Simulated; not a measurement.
The system is LaP.

```
La P
1.0
     0.00000    3.01250    3.01250
     3.01250    0.00000    3.01250
     3.01250    3.01250    0.00000
La P
1 1
Direct
  0.00000 0.00000 0.00000
  0.50000 0.50000 0.50000
```

Base run:

| Property | Result |
| --- | --- |
| Program | unnamed code |
| Functional | LDA |
| Potentials or basis | all-electron LAPW, scalar-relativistic |
| Cutoff | 151 eV |
| Density cutoff | 605 eV |
| Basis error allowed | 0.001 eV/atom |
| k mesh | 8 × 8 × 8 |
| Occupations | fermi-dirac, width 0.05 eV |
| Spin | no spin polarisation |

Its results: pressure -3.2 GPa.

Task: After a change of settings the same cell gave: pressure 1.9 GPa. Which change was it?
A. functional from LDA to PBEsol; potentials or basis from all-electron LAPW, scalar-relativistic to all-electron PAW datasets made for the crystal
B. functional from LDA to PBEsol; hubbard terms from none to La f U = 4 eV
C. functional from LDA to r2SCAN
D. functional from LDA to PBEsol; k mesh from 8 × 8 × 8 to 6 × 6 × 6

Result: C.

Not every run made on this cell is shown here.

Run times: 9 timed runs behind this (inputs of 2 atoms) took 1.1 to 6.4 s of wall time each (median 3.8 s), on 2 threads of various AMD EPYC and Arm Neoverse processors. The hosts were shared, and the program was a development build.
